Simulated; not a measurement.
## Property card for ScIn3

Level of theory: DFT PBE, scalar-relativistic, plane waves, PAW.

Plane waves to 420 eV, a k mesh through Γ of 10×10×10 on the computed 4-atom cell and Gaussian smearing (0.10 eV); no spin polarisation.

The structure is relaxed at this level of theory with its symmetry kept, and needn't be the ground state of this composition.

```cif
data_structure
_symmetry_space_group_name_H-M 'Pm-3m'
_symmetry_Int_Tables_number 221
_cell_length_a 4.5371
_cell_length_b 4.5371
_cell_length_c 4.5371
_cell_angle_alpha 90.000
_cell_angle_beta 90.000
_cell_angle_gamma 90.000
_cell_volume 93.40
loop_
_atom_site_label
_atom_site_type_symbol
_atom_site_symmetry_multiplicity
_atom_site_Wyckoff_symbol
_atom_site_fract_x
_atom_site_fract_y
_atom_site_fract_z
_atom_site_occupancy
Sc1 Sc 1 a 0.00000 0.00000 0.00000 1
In1 In 3 c 0.00000 0.50000 0.50000 1
```

(1) Formation energy from the elements' standard states (uncorrected)?

(2) Kohn–Sham band gap?

(3) Density of states at the Fermi level?

(4) Orbital (Löwdin) character within 0.5 eV of the Fermi level?

(5) Bader charge by site (e)?

Results:

(1) -0.307 eV/atom.

(2) none (metal).

(3) 2.1 states/eV per cell.

(4) Sc 3d 41 %, In 5p 38 %, In 5s 17 %.

(5) Sc (1 in the cell) 1.27, In (3 in the cell) -0.42.

It was relaxed from a cell as deposited in COD. Löwdin shares on free-atom orbitals overweight diffuse shells.

Wall times with 4 atoms in the input, where recorded: PBE single point, 36 s; PBE cell relaxation, 57 s. They ran on one thread of Intel Xeon at 2.7 GHz. Launch command: `dft run input.yaml --threads 1 --pin off --max-ram 2560MiB --backend cpu --events-out ev --progress --plain --runs-dir out`. The times give a sense of scale, and aren't a controlled comparison. The hosts were shared with other jobs. The program was a development build.
